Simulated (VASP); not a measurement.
CsICl2:

```
CELL_PARAMETERS angstrom
3.16303 1.82618 4.07066
-3.16303 1.82618 4.07066
0.00000 -3.65235 4.07066
ATOMIC_POSITIONS crystal
Cs 0.00000 0.00000 0.00000
I 0.50000 0.50000 0.50000
Cl 0.70870 0.70870 0.70870
Cl 0.29130 0.29130 0.29130
```

| Quantity | Value |
| --- | --- |
| Program | VASP 6.6.1 |
| Task | single point |
| Functional | PBE |
| Potentials or basis | VASP PAW PBE potentials, release 64 (Cs_sv, I, Cl) |
| Cutoff | 520 eV |
| k mesh | 6 × 6 × 6 |
| Occupations | fermi-dirac, width 0.05 eV |
| Spin | no spin polarisation |

On this cell: pressure 1.3 GPa; largest force 0.059 eV/Å; band gap on the k mesh 2.25 eV, indirect (least direct gap 2.53 eV).

The same run follows on a disturbed copy (atoms moved at random, drawn with an rms of 0.05 Å):

```
Cs I Cl
1.0
     3.16303    1.82618    4.07066
    -3.16303    1.82618    4.07066
     0.00000   -3.65235    4.07066
Cs I Cl
1 1 2
Direct
  0.00250 0.00649 0.00240
  0.49635 0.50102 0.50416
  0.70467 0.70436 0.70445
  0.30649 0.28592 0.28472
```

Task: What changes?

Result: The energy moves by +5.9 meV/atom; pressure 1.8 GPa; largest force 0.507 eV/Å; band gap on the k mesh 2.41 eV, indirect (least direct gap 2.68 eV).

Forces in eV/Å, atoms in the order of the input:
```
Cs   0.023 -0.002 -0.034
I    0.090  0.087 -0.235
Cl  -0.028 -0.022  0.506
Cl  -0.086 -0.063 -0.237
```

Stress tensor (GPa, compression positive):
```
 1.00 -0.03 -0.01
-0.03  1.03  0.00
-0.01  0.00  3.27
```

Caveats: spin-orbit coupling is left out, which moves the levels of the heavy elements.

A k mesh can miss the band edges.

Timing: of two timed runs behind this (PBE single point; inputs of 4 atoms), the shorter took 3.2 min of wall time and the longer 11 min, on one MPI rank of Intel Xeon Platinum 8488C (Sapphire Rapids). Launch command: `mpirun -np 1 vasp_std > vasp.out`. The hosts were shared, so the times are rough.
